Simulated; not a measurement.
**ZrCl2: how settings move the results**

The task, for ZrCl2: see how the k-point mesh moves the results, then test the k-point mesh shifted by half a step.

Computed with an electronic-structure code (DFT PBE, scalar-relativistic, plane waves, PAW, unless a step's input says otherwise).

### 1 The structure to begin with

It takes space group R3m (No. 160, trigonal). The conventional cell has a = 3.382 Å, b = 3.382 Å, c = 19.380 Å, α = 90.00°, β = 90.00°, γ = 120.00°. Zr (site symmetry 3m) has 6 Cl at 2.58 to 2.59 Å as nearest neighbours. Cl (site symmetry 3m) has 3 Zr at 2.59 Å as nearest neighbours. Cl (site symmetry 3m) is surrounded by 3 Zr at 2.58 Å.

As a file:

```
Zr Cl
1.0
     1.69100    0.97630    6.46000
    -1.69100    0.97630    6.46000
     0.00000   -1.95260    6.46000
Zr Cl
1 2
Direct
  0.00000 0.00000 0.00000
  0.57900 0.57900 0.57900
  0.75400 0.75400 0.75400
```

Source of the structure: the Crystallography Open Database. It is taken as it stands there.

### 2 The base input

input.yaml

```yaml
crystal:
  lattice:
    - [1.6910004513, 0.9762995657, 6.46]
    - [-1.6910004513, 0.9762995657, 6.46]
    - [0.0, -1.9525991315, 6.46]
  atoms:
    - { symbol: Zr, position: [0.0, 0.0, 0.0] }
    - { symbol: Cl, position: [0.579, 0.579, 0.579] }
    - { symbol: Cl, position: [0.754, 0.754, 0.754] }
basis:
  ecutwfc: 420
kpoints:
  mp_grid: { grid: [9, 9, 9] }
hamiltonian:
  xc: pbe
scf:
  occupations: { method: gaussian, width: 0.02 }
output:
  forces: true
  stress: true
  eigenvalues: true
  populations: true
```

It was run beforehand and gave: -2115.9408 eV/atom at zero smearing, pressure 2.82 GPa, largest force 0.160 eV/Å, gap on the mesh 0.88 eV, in 7 SCF cycles and 9.8 s.

### 3 K-point mesh set to 3×3×3

input.yaml: that of step 2 with these lines changed.

```diff
@@ -12,3 +12,3 @@
 kpoints:
-  mp_grid: { grid: [9, 9, 9] }
+  mp_grid: { grid: [3, 3, 3] }
 hamiltonian:
@@ -21,2 +21 @@
   eigenvalues: true
-  populations: true
```

Standard output:

```text
Warning: RAYON_NUM_THREADS=2 ignored (pool sized by the plan → 2); use --threads N
basis.fft_grid_basis auto: the FFT boxes are laid along the combinations [[1, 0, -1], [0, 1, -1], [0, 0, 1]] of the cell's own vectors, 3.382, 3.382 and 6.749 Å long. The dense box has 24×24×48 points. Along the cell's own vectors, as sized, it would have 48×48×48, 4.00 times as many. Of the 6 symmetry operations that the crystal satisfies within crystal.symmetry.tolerance (time reversal apart; of a slab, those that keep its plane) the dense box along the cell's own vectors carries 6, and the one as laid loses 4 of those. basis.fft_grid_basis: typed keeps the cell's own vectors: state it where this run's energies or levels are differenced outside the engine with another run's, or held beside a run that keeps those vectors.
Engine: dft, aarch64-unknown-linux-gnu
Pseudopotentials: kind: paw
Pseudopotential: Zr, paw, valence charge 12, recommended cutoff 420 eV (normal), Zr.paw
Pseudopotential: Cl, paw, valence charge 7, recommended cutoff 420 eV (normal), Cl.paw
Functional definition: PBE
  parameter kappa = 0.804
  parameter beta = 0.06672455060314922
  exchange = pbe_x(kappa = kappa, mu = beta*pi^2/3)
  correlation = pbe_c(beta = beta)
Crystal: 3 atoms, lattice volume = 63.990 Å³
Basis set: ecut = 420 eV, 1245 PW (Γ), FFT grids on a1−a3, a2−a3, a3, exchange–correlation on 48×48×96 points (8 copies of the dense FFT grid, shifted against one another)
Bands: 17, of which v1, the nominal top of the filled ones, is band 13 counted from 1 (12 counted from 0)
Symmetry: 6 space group operations
Space group: R3m (ITA 160), of the structure as read, at distance tolerance 4.0e-5 Å
k-points: 6 of 27 (time reversal used)
Non-local potential: Zr, projectors of the file, l = 0: 3, l = 1: 2, l = 2: 2, l = 3: 2
Non-local potential: Cl, projectors of the file, l = 0: 2, l = 1: 2, l = 2: 2
PAW form: soft (Blöchl's): semilocal exchange-correlation on the pseudo side does not see the compensation charge
PAW one-centre angular grid: Zr, 590 points (default); XC on 64 Gauss nodes
PAW one-centre angular grid: Cl, 110 points (default); XC on 64 Gauss nodes
Initial density: superposition of atomic densities (neutral atoms: chi_scale 0, normalization atom), corrected by the library's trained network
Initial wavefunctions: pseudopotential atomic-orbital guess
Functional: x = pbe(κ = 0.804, μ = 0.2195149727645171), c = pbe(β = 0.06672455060314922)
SCF iter   1: F=—  HF=-6347.767890 eV  |F-HF|=—  |Δ(HF+E_count)|=         —  Δρ=4.50e-3  dr2=1.55e-2  ethr=1.77e-3  ⟨swp⟩=6.5  Hψ=549  notcnv=0
preconditioner: auto → none  [insulator: Δε(μ)=1.222 eV  Ē_g=10.094 eV  σ=0.020 eV  W_gap=1.00  n_scr=16 (ndim 8)  ℏωp=19.7 eV  f_vac=0.041  D(μ)=0.00/eV (n_scr^D=0)  ε∞_Penn≈4.8]
SCF iter   2: F=—  HF=-6347.769686 eV  |F-HF|=—  |Δ(HF+E_count)|=   1.80e-3  Δρ=2.85e-3  dr2=1.48e-2  ethr=5.95e-5  ⟨swp⟩=3.7  Hψ=248  notcnv=0
SCF iter   3: F=—  HF=-6347.766786 eV  |F-HF|=—  |Δ(HF+E_count)|=   2.90e-3  Δρ=1.63e-3  dr2=5.81e-4  ethr=5.69e-5  ⟨swp⟩=2.0  Hψ=164  notcnv=0
SCF iter   4: F=—  HF=-6347.767542 eV  |F-HF|=—  |Δ(HF+E_count)|=   7.56e-4  Δρ=2.88e-4  dr2=1.71e-5  ethr=2.24e-6  ⟨swp⟩=2.7  Hψ=197  notcnv=0
SCF iter   5: F=—  HF=-6347.767586 eV  |F-HF|=—  |Δ(HF+E_count)|=   4.45e-5  Δρ=5.96e-5  dr2=3.59e-6  ethr=6.58e-8  ⟨swp⟩=2.2  Hψ=168  notcnv=0
SCF iter   6: F=—  HF=-6347.767586 eV  |F-HF|=—  |Δ(HF+E_count)|=   1.50e-7  Δρ=1.79e-5  dr2=2.15e-7  ethr=1.38e-8  ⟨swp⟩=2.0  Hψ=146  notcnv=0
SCF iter   7: F=-6347.767587 eV  HF=-6347.767587 eV  |F-HF|=1.60e-8  |Δ(HF+E_count)|=   1.23e-7  Δρ=6.54e-6  dr2=1.97e-8  ethr=3.85e-10  ⟨swp⟩=5.5  Hψ=434  notcnv=0
SCF 1 converged in 7 iterations: F = -6347.767587 eV  dr2 = 1.97e-8
SCF converged after 7 iterations
Free energy (F): -6347.767587 eV
Harris-Foulkes:  -6347.767587 eV  (|F-HF|=1.60e-8)
Internal energy: -6347.767587 eV  (E = F + TS)
E sigma→0 (E₀):  -6347.767587 eV
Fermi energy:    10.190518 eV
--- Per-component energies (eV) ---
  E_band       = -154.294049
  E_kinetic    = 659.528840
  E_local      = -1469.249521  (includes V_loc(G=0)·N_el)
  E_nonlocal   = 136.503494
  E_hartree    = 515.128611
  E_xc         = -377.619139
  E_vxc        = -437.424585  (∫ρ·V_xc dr)
  E_paw        = -4272.554265  (= ΣΔE_a)
  E_vpaw       = -73.909427  (= ΣTr[D̂ρ^β])
  E_aug_tail   = 0.000205  (compensation charges beyond the density's cutoff)
  E_ewald      = -1539.505811
  E_smearing   = -0.000000  (= −TS)
  E_closure    = -0.000000  (closes the sum)
  Σ components = -6347.767587   (vs F -6347.767587, Δ=0.00e0)
--- Forces (eV/Å), atoms counted from 1 ---
  atom   1  Zr     0.00000000     0.00000000    -0.05912109
  atom   2  Cl     0.00000000     0.00000000    -0.15843234
  atom   3  Cl    -0.00000000    -0.00000000     0.21773325
  max |Σ_I F_I| component: 1.80e-4 eV/Å
--- Stress (GPa, compression-positive) ---
        2.661777       0.000000      -0.000000
        0.000000       2.661777      -0.000000
        0.000000      -0.000000       4.034780
  P = ⅓ Tr σ = 3.1194 GPa (31.194 kbar)
--- Band table (eV; the first three rows and the last of 6) ---
  k-point 0: bands = ["-39.9596", "-18.2864", "-17.7453", "-17.7453", "-8.3730", "-7.5315", "1.9522", "5.0227", "5.0227", "5.1395", "5.2197", "5.2197", "8.8659", "10.8422", "10.8422", "11.6055", "11.6055"]
  k-point 1: bands = ["-39.9200", "-18.1709", "-18.1631", "-17.8336", "-7.6855", "-7.4560", "2.5736", "3.1045", "3.4317", "4.4080", "4.7705", "5.0789", "8.5445", "11.4131", "12.0298", "12.2399", "12.4716"]
  k-point 2: bands = ["-39.9200", "-18.1710", "-18.1630", "-17.8336", "-7.6585", "-7.4854", "2.6624", "3.1428", "3.4501", "4.5031", "4.5430", "4.9637", "8.5651", "11.4697", "11.9763", "12.1762", "12.5977"]
  k-point 5: bands = ["-39.9200", "-18.1712", "-18.1630", "-17.8336", "-7.6015", "-7.5431", "2.7444", "3.0531", "3.5194", "4.4376", "4.4718", "5.0001", "8.5705", "11.6803", "11.8497", "12.1934", "12.5725"]
```

Wall time 1.1 s (2 threads of an Arm CPU, shared host); peak memory 0.29 GiB.

Result: -2115.9225 eV/atom at zero smearing, pressure 3.12 GPa, largest force 0.218 eV/Å and a gap of 1.22 eV on the mesh.

### 4 K-point mesh set to 6×6×6

input.yaml: that of step 3 with these lines changed.

```diff
@@ -12,3 +12,3 @@
 kpoints:
-  mp_grid: { grid: [3, 3, 3] }
+  mp_grid: { grid: [6, 6, 6] }
 hamiltonian:
```

Standard output, shortened:

```text
Warning: RAYON_NUM_THREADS=2 ignored (pool sized by the plan → 2); use --threads N
[...]
[... 4 set-up lines as earlier in the session ...]
[...]
Crystal: 3 atoms, lattice volume = 63.990 Å³
Basis set: ecut = 420 eV, 1245 PW (Γ), FFT grids on a1−a3, a2−a3, a3, exchange–correlation on 48×48×96 points (8 copies of the dense FFT grid, shifted against one another)
Bands: 17, of which v1, the nominal top of the filled ones, is band 13 counted from 1 (12 counted from 0)
[... 2 set-up lines as earlier in the session ...]
k-points: 32 of 216 (time reversal used)
[...]
SCF iter   1: F=—  HF=-6347.822574 eV  |F-HF|=—  |Δ(HF+E_count)|=         —  Δρ=4.13e-3  dr2=2.09e-2  ethr=1.77e-3  ⟨swp⟩=6.1  Hψ=2934  notcnv=0
[...]
SCF iter   7: F=-6347.821455 eV  HF=-6347.821455 eV  |F-HF|=2.29e-8  |Δ(HF+E_count)|=   6.25e-9  Δρ=5.67e-6  dr2=1.15e-8  ethr=3.85e-10  ⟨swp⟩=3.0  Hψ=2219  notcnv=0
[...]
SCF converged after 7 iterations
Free energy (F): -6347.821455 eV
[...]
E sigma→0 (E₀):  -6347.821455 eV
Fermi energy:    10.077576 eV
[...]
--- Forces (eV/Å), atoms counted from 1 ---
  atom   1  Zr     0.00000000     0.00000000    -0.05537883
  atom   2  Cl     0.00000000     0.00000000    -0.10646573
  atom   3  Cl     0.00000000    -0.00000000     0.16178216
[...]
--- Stress (GPa, compression-positive) ---
        2.580772       0.000000       0.000000
        0.000000       2.580772      -0.000000
        0.000000      -0.000000       3.317005
  P = ⅓ Tr σ = 2.8262 GPa (28.262 kbar)
--- Band table (eV; the first three rows and the last of 32) ---
  k-point 0: bands = ["-39.9395", "-18.2465", "-17.7361", "-17.7361", "-8.3862", "-7.5448", "1.9458", "5.0130", "5.0130", "5.1263", "5.2094", "5.2094", "8.8788", "10.8429", "10.8429", "11.6224", "11.6224"]
[...]
```

Run time: 3.2 s. Hardware: 2 threads of an Arm CPU, shared host; peak memory 0.35 GiB.

Read-out: -2115.9405 eV/atom at zero smearing, pressure 2.83 GPa, largest force 0.162 eV/Å and a gap of 0.98 eV on the mesh.

### 5 K-point mesh set to 12×12×12

input.yaml: that of step 4 with these lines changed.

```diff
@@ -12,3 +12,3 @@
 kpoints:
-  mp_grid: { grid: [6, 6, 6] }
+  mp_grid: { grid: [12, 12, 12] }
 hamiltonian:
```

Standard output, shortened:

```text
Warning: RAYON_NUM_THREADS=2 ignored (pool sized by the plan → 2); use --threads N
[...]
[... 4 set-up lines as earlier in the session ...]
[...]
Crystal: 3 atoms, lattice volume = 63.990 Å³
Basis set: ecut = 420 eV, 1245 PW (Γ), FFT grids on a1−a3, a2−a3, a3, exchange–correlation on 48×48×96 points (8 copies of the dense FFT grid, shifted against one another)
Bands: 17, of which v1, the nominal top of the filled ones, is band 13 counted from 1 (12 counted from 0)
[... 2 set-up lines as earlier in the session ...]
k-points: 189 of 1728 (time reversal used)
[...]
SCF iter   1: F=—  HF=-6347.823561 eV  |F-HF|=—  |Δ(HF+E_count)|=         —  Δρ=4.13e-3  dr2=2.09e-2  ethr=1.77e-3  ⟨swp⟩=6.1  Hψ=17317  notcnv=0
[...]
SCF iter   7: F=-6347.822475 eV  HF=-6347.822475 eV  |F-HF|=2.22e-8  |Δ(HF+E_count)|=   5.02e-9  Δρ=5.80e-6  dr2=1.26e-8  ethr=3.85e-10  ⟨swp⟩=3.0  Hψ=13073  notcnv=0
[...]
SCF converged after 7 iterations
Free energy (F): -6347.822475 eV
[...]
E sigma→0 (E₀):  -6347.822475 eV
Fermi energy:    10.052749 eV
[...]
--- Forces (eV/Å), atoms counted from 1 ---
  atom   1  Zr     0.00000000     0.00000000    -0.05553863
  atom   2  Cl     0.00000000     0.00000000    -0.10390227
  atom   3  Cl    -0.00000000    -0.00000000     0.15934699
[...]
--- Stress (GPa, compression-positive) ---
        2.573073       0.000000       0.000000
       -0.000000       2.573073      -0.000000
        0.000000      -0.000000       3.300436
  P = ⅓ Tr σ = 2.8155 GPa (28.155 kbar)
--- Band table (eV; the first three rows and the last of 189) ---
  k-point 0: bands = ["-39.9397", "-18.2461", "-17.7366", "-17.7366", "-8.3864", "-7.5450", "1.9457", "5.0128", "5.0128", "5.1262", "5.2092", "5.2092", "8.8787", "10.8424", "10.8424", "11.6223", "11.6223"]
[...]
```

Wall time 17 s (2 threads of an Arm CPU, shared host); peak memory 0.49 GiB.

This run gives -2115.9408 eV/atom at zero smearing, pressure 2.82 GPa, largest force 0.159 eV/Å and a gap of 0.93 eV on the mesh.

### 6 What the k-point mesh changes

ΔE: energy per atom at zero smearing, less that of the run at 12×12×12. Pressure is positive in compression.

| mesh | ΔE (meV/atom) | pressure (GPa) | largest change of a force component (eV/Å) | gap on the mesh (eV) | irreducible points | SCF cycles | CPU time |
| --- | --- | --- | --- | --- | --- | --- | --- |
| 3×3×3 | 18.3 | 3.12 | 0.058 | 1.216 | 6 | 7 | 1.8 s |
| 6×6×6 | 0.34 | 2.83 | 0.003 | 0.978 | 32 | 7 | 6.1 s |
| 9×9×9 | 0.00 | 2.82 | 0.000 | 0.876 | 85 | 7 | 19 s |
| 12×12×12 | 0.00 | 2.82 | 0.000 | 0.929 | 189 | 7 | 34 s |

CPU times come from a shared host, so they are rough.

### 7 K-point mesh shifted by half a step: 6×6×6

input.yaml: that of step 5 with these lines changed.

```diff
@@ -12,3 +12,3 @@
 kpoints:
-  mp_grid: { grid: [12, 12, 12] }
+  mp_grid: { grid: [6, 6, 6], shift: [0.5, 0.5, 0.5] }
 hamiltonian:
```

Standard output, shortened:

```text
Warning: RAYON_NUM_THREADS=2 ignored (pool sized by the plan → 2); use --threads N
[...]
[... 4 set-up lines as earlier in the session ...]
[...]
Crystal: 3 atoms, lattice volume = 63.990 Å³
Basis set: ecut = 420 eV, 1245 PW (Γ), FFT grids on a1−a3, a2−a3, a3, exchange–correlation on 48×48×96 points (8 copies of the dense FFT grid, shifted against one another)
Bands: 17, of which v1, the nominal top of the filled ones, is band 13 counted from 1 (12 counted from 0)
[... 2 set-up lines as earlier in the session ...]
k-points: 28 of 216 (time reversal used)
[...]
SCF iter   1: F=—  HF=-6347.822522 eV  |F-HF|=—  |Δ(HF+E_count)|=         —  Δρ=4.14e-3  dr2=2.10e-2  ethr=1.77e-3  ⟨swp⟩=6.1  Hψ=2544  notcnv=0
[...]
SCF iter   7: F=-6347.821454 eV  HF=-6347.821454 eV  |F-HF|=2.26e-8  |Δ(HF+E_count)|=   5.27e-9  Δρ=6.12e-6  dr2=1.53e-8  ethr=3.85e-10  ⟨swp⟩=3.0  Hψ=1941  notcnv=0
[...]
SCF converged after 7 iterations
Free energy (F): -6347.821454 eV
[...]
E sigma→0 (E₀):  -6347.821454 eV
Fermi energy:    10.076809 eV
[...]
--- Forces (eV/Å), atoms counted from 1 ---
  atom   1  Zr     0.00000000     0.00000000    -0.05542234
  atom   2  Cl     0.00000000     0.00000000    -0.10647481
  atom   3  Cl     0.00000000    -0.00000000     0.16177064
[...]
--- Stress (GPa, compression-positive) ---
        2.580793       0.000000       0.000000
        0.000000       2.580793      -0.000000
        0.000000      -0.000000       3.317035
  P = ⅓ Tr σ = 2.8262 GPa (28.262 kbar)
--- Band table (eV; the first three rows and the last of 28) ---
  k-point 0: bands = ["-39.9395", "-18.2465", "-17.7361", "-17.7361", "-8.3770", "-7.5565", "1.9821", "5.0083", "5.0083", "5.0513", "5.2148", "5.2148", "8.9175", "10.8390", "10.8390", "11.6247", "11.6247"]
[...]
```

Wall time 3 s (2 threads of an Arm CPU, shared host); peak memory 0.34 GiB.

Read-out: -2115.9405 eV/atom at zero smearing, pressure 2.83 GPa, largest force 0.162 eV/Å and a gap of 0.98 eV on the mesh.

### 8 What came out

```
                                               quantity                                      value
k-point mesh: within 10 and 1 meV/atom of 12×12×12 from                               6×6×6; 6×6×6
             k-point mesh shifted by half a step: 6×6×6  pressure 2.8 GPa, gap on the mesh 0.98 eV
```

What this shows: In the sweep of the k-point mesh, 6×6×6 already comes within 1 meV/atom of the reference, and so do all later runs, at about 0.18 of the reference's time. The reference is only the best run made, not a proven limit. A mesh shows the true gap only if it holds both band edges, so the gap need not fall steadily as the mesh grows. The energy moves one way along this series. Forces stay within 0.01 eV/Å of the reference from 6×6×6 on.
